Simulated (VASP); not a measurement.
# NaH: 2 changes to a working input (MP2 pressure from two volumes)

NaH, Fm-3m (no. 225), 2 atoms in the cell. HF, MP2 total energies; PAW potentials Na_sv_GW, H_GW (PBE set).

This input works:

INCAR.step1:
```
ALGO = Normal ; EDIFF = 1E-7
ENCUT = 300 ; GGA = PE
ISMEAR = 0 ; LASPH = T
LCHARG = F ; LREAL = F
LWAVE = T ; PREC = Accurate
SIGMA = 0.01
```

INCAR.step2:
```
AEXX = 1.0 ; AGGAC = 0.0
ALDAC = 0.0 ; ALGO = All
EDIFF = 1E-6 ; ENCUT = 300
GGA = PE ; HFRCUT = -1
ISMEAR = 0 ; KPAR = 4
LASPH = T ; LCHARG = F
LHFCALC = T ; LREAL = F
LWAVE = F ; PREC = Accurate
PRECFOCK = Fast ; SIGMA = 0.01
```

INCAR.step3:
```
ALGO = Normal ; EDIFF = 1E-6
ENCUT = 300 ; GGA = PE
ISMEAR = 0 ; LASPH = T
LCHARG = F ; LREAL = F
LWAVE = T ; PREC = Accurate
SIGMA = 0.01
```

INCAR.step4:
```
AEXX = 1.0 ; AGGAC = 0.0
ALDAC = 0.0 ; ALGO = All
EDIFF = 1E-7 ; ENCUT = 300
GGA = PE ; HFRCUT = -1
ISMEAR = 0 ; LASPH = T
LCHARG = F ; LHFCALC = T
LREAL = F ; LWAVE = T
PREC = Accurate ; PRECFOCK = Fast
SIGMA = 0.01
```

INCAR.step5, as INCAR.step4 but for:
```
- ALGO = All
- EDIFF = 1E-7
+ ALGO = Exact
+ EDIFF = 1E-8
+ NBANDS = 342
+ NELM = 1
```

INCAR.step6, as INCAR.step5 but for:
```
- ALGO = Exact
- HFRCUT = -1
- LWAVE = T
- NBANDS = 342
- NELM = 1
+ ALGO = MP2
+ LMAXFOCKAE = 4
+ LWAVE = F
+ NBANDS = 344
```

INCAR.step11, as INCAR.step6 but for:
```
- ALGO = MP2
- LMAXFOCKAE = 4
- LWAVE = F
+ ALGO = Exact
+ HFRCUT = -1
+ LWAVE = T
+ NELM = 1
```

KPOINTS.step1:
```
Automatic mesh
0
Gamma
  4 4 4
  0 0 0
```

KPOINTS.step3:
```
Automatic mesh
0
Gamma
  2 2 2
  0 0 0
```

POSCAR.step1:
```
NaH
1.0
    0.0000000000      2.4153518502      2.4153518502
    2.4153518502      0.0000000000      2.4153518502
    2.4153518502      2.4153518502      0.0000000000
Na H
1 1
Direct
    0.0000000000      0.0000000000      0.0000000000
    0.5000000000      0.5000000000      0.5000000000
```

POSCAR.step7:
```
NaH
1.0
    0.0000000000      2.4641599871      2.4641599871
    2.4641599871      0.0000000000      2.4641599871
    2.4641599871      2.4641599871      0.0000000000
Na H
1 1
Direct
    0.0000000000      0.0000000000      0.0000000000
    0.5000000000      0.5000000000      0.5000000000
```

Commands (each step's output is kept before the next begins):
```
cat potpaw_PBE.64/Na_sv_GW/POTCAR potpaw_PBE.64/H_GW/POTCAR > POTCAR
cp INCAR.step1 INCAR
cp KPOINTS.step1 KPOINTS
cp POSCAR.step1 POSCAR
mpirun -np 4 vasp_std > vasp.out
cp INCAR.step2 INCAR
mpirun -np 4 vasp_std > vasp.out
rm WAVECAR CHG
cp INCAR.step3 INCAR
cp KPOINTS.step3 KPOINTS
mpirun -np 4 vasp_std > vasp.out
cp INCAR.step4 INCAR
mpirun -np 4 vasp_std > vasp.out
cp INCAR.step5 INCAR
mpirun -np 4 vasp_std > vasp.out
cp INCAR.step6 INCAR
mpirun -np 4 vasp_std > vasp.out
rm WAVECAR CHG
cp INCAR.step1 INCAR
cp KPOINTS.step1 KPOINTS
cp POSCAR.step7 POSCAR
mpirun -np 4 vasp_std > vasp.out
cp INCAR.step2 INCAR
mpirun -np 4 vasp_std > vasp.out
rm WAVECAR CHG
cp INCAR.step3 INCAR
cp KPOINTS.step3 KPOINTS
mpirun -np 4 vasp_std > vasp.out
cp INCAR.step4 INCAR
mpirun -np 4 vasp_std > vasp.out
cp INCAR.step11 INCAR
mpirun -np 4 vasp_std > vasp.out
cp INCAR.step6 INCAR
mpirun -np 4 vasp_std > vasp.out
```

Change A:

```
(steps 6 and 12)
+ HFRCUT = -1
```

Change B:

```
(steps 4 and 5 and 10 and 11)
- AEXX = 1.0
- ALDAC = 0.0
- AGGAC = 0.0
+ AEXX = 0.25
```

How does each of the changed runs end?

## Answer

- A: The run ends normally, but its results are wrong: MP2 pressure -19.81 in place of -10.44 GPa. Truncated exchange kernel kept in the MP2 step, which then sums another Coulomb interaction.
- B: The run ends normally, but its results are wrong: MP2 pressure -11.41 in place of -10.44 GPa. Hybrid orbitals in place of Hartree-Fock.

The working inputs serve as the yardstick here. Their own meshes and cutoffs needn't be converged.

Cost: 4 timed runs behind this (inputs of 2 atoms) needed 1.7 to 71 min of wall time each, on 4 MPI ranks of AMD EPYC 9R45 (Zen 5). For example: HF relaxation, 71 min. The hosts were shared with other jobs, which can slow a run.
